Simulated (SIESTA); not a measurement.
Crystal: BaO.

```
Ba O
1.0
     0.00000    2.75000    2.75000
     2.75000    0.00000    2.75000
     2.75000    2.75000    0.00000
Ba O
1 1
Cartesian
  0.0000 0.0000 0.0000
  2.7500 2.7500 2.7500
```

Base run:

| Property | Result |
| --- | --- |
| Program | SIESTA 5.4.2 |
| Functional | PBE |
| Potentials or basis | PseudoDojo 0.4 standard (PBE files) |
| Basis | DZP (energy shift 0.003 Ry; two zetas on semicore shells; d shell added on Ba) |
| Grid cutoff | 800 Ry |
| Energy shift | 0.003 Ry |
| k mesh | 8 × 8 × 8 |
| Occupations | fermi-dirac, width 0.05 eV |
| Spin | no spin polarisation |

Its results: band gap on the k mesh 1.88 eV, direct; pressure 4.1 GPa.

Q: The run is repeated on the same cell with these changes: functional from PBE to LDA; potentials or basis from PseudoDojo 0.4 standard (PBE files) to PseudoDojo 0.4 standard (LDA files). What comes out?

A: Band gap on the k mesh 1.74 eV, direct; pressure -2.0 GPa.

Caveats: this set's barium file shifts pressures by up to 1 GPa against other sets; spin-orbit coupling is left out, which moves the levels of the heavy elements; the basis of atomic orbitals isn't converged, which shifts pressures, moduli and gaps; the basis holds too few empty states to meet the f-sum rule, so the spectrum is short of weight at high energy (some runs).

Time and hardware: of two timed runs behind this (inputs of 2 atoms), the shorter took 39 s of wall time and the longer 49 s, on one thread of Arm Neoverse V2. Of these: LDA band structure, 39 s. Launch command: `siesta BaO.fdf > BaO.out 2>&1`. The hosts were shared with other jobs.
